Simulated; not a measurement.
## Deforming NiH

```
CELL_PARAMETERS angstrom
0.00000 1.83867 1.83867
1.83867 0.00000 1.83867
1.83867 1.83867 0.00000
ATOMIC_POSITIONS crystal
Ni 0.00000 0.00000 0.00000
H 0.50000 0.50000 0.50000
```

Atoms are numbered in the order listed.

Structure from Materials Project entry mp-24719 (possibly hypothetical), not relaxed further.

Spin polarisation is left out, and whether a magnetic state lies lower isn't shown here.

Theory: DFT, LDA, all-electron PAW with datasets made for the crystal, scalar-relativistic.

Settings: a Γ-centred 15×15×15 k mesh, Fermi–Dirac smearing of 0.05 eV, cutoff 380 eV (chosen by the program for this cell), no spin polarisation.

The unchanged cell is at -7.76 GPa.

In a metal, stresses and small energies carry noise from the k mesh.

x, y and z are the Cartesian axes of the cell as listed; fractional coordinates follow a strain, and an engineering shear is twice the off-diagonal strain component.

**Question.** With this change (z strained by +2 % at fixed volume), what becomes of the energy and stress?

**Answer.** Energy change +1 meV/atom; stress change (xx, yy, zz, yz, xz, xy) 1.26, 1.26, -2.06, 0.00, 0.00, 0.00 GPa, compression positive.

**Question.** With this change (xy engineering shear strain of -1 %), what becomes of the energy and stress?

**Answer.** Energy change under 1 meV/atom; stress change (xx, yy, zz, yz, xz, xy) 0.02, 0.02, -0.01, 0.00, 0.00, 0.76 GPa, compression positive.

**Question.** With this change (atom 1 (Ni) moved by (0.0500, 0.0000, 0.0000) Å), what becomes of the energy and stress and forces?

**Answer.** Energy change under 1 meV/atom; stress change (xx, yy, zz, yz, xz, xy) 0.43, -0.03, -0.03, 0.00, 0.00, 0.00 GPa, compression positive; change of the force on Ni1 (-0.058, 0.000, 0.000) eV/Å.

**Question.** What force constant does this one finite step give for Ni1 along its displacement (all its periodic images move with it)?

**Answer.** k = −ΔF·u/|u|² = 1.16 eV/Å², so the force pulls the atom back.

Run times: 4 timed runs behind this (inputs of 2 atoms) took 16 to 25 s of wall time each, on one thread of Arm Neoverse V1 (where recorded). Launch command of the longest: `dft run input.yaml --threads 1 --pin off --max-ram 2048MiB --backend cpu --events-out ev --progress --plain --runs-dir out`. Some hosts were shared, so the times are rough. The program was a development build.
